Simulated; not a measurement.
YRh$_{2}$ (Fd-3m): electronic heat capacity and spin susceptibility from the density of states

These are results of an electronic-structure code, DFT PBE, scalar-relativistic, plane waves, PAW, not measurements.

Settings: cutoff 420 eV, Γ-centred mesh 8×8×8 on the computed 6-atom cell, Gaussian smearing of 0.10 eV; no spin polarisation.

Relaxed cell: Fd-3m, a = 7.546 Å, b = 7.546 Å, c = 7.546 Å, α = 90.00°, β = 90.00°, γ = 90.00°, 6 atoms in the primitive cell. Whether it is the stable form of this composition wasn't checked.

The density of states at the Fermi level is 3.002 states/eV in the cell of 6 atoms (2 formula units; both spins, tetrahedra on a 12×12×12 mesh).

What Sommerfeld coefficient and Pauli susceptibility does this give?

Per formula unit N(E_F) = 1.501 states/eV. γ = (π²/3) k_B² N(E_F) N_A = 2.357 mJ/(mol K²) per state/eV, so γ = 3.5 mJ/(mol K²), a mole of formula units. χ_P = μ_B² N(E_F) N_A = 3.23×10⁻⁵ emu/mol per state/eV gives 4.9×10⁻⁵ emu/mol. This is the bare band result: a measured γ of the same phase is as a rule larger by a factor 1 + λ from phonons and spin fluctuations, the spin part of χ is larger by the Stoner factor, and a measured χ also holds orbital and core terms. N(E_F) at one energy is sensitive to the mesh where the density of states has sharp peaks.

The PBE single point behind this (6 atoms in its input) took 60 s (wall time) on one thread (processor not recorded). The program was a development build.
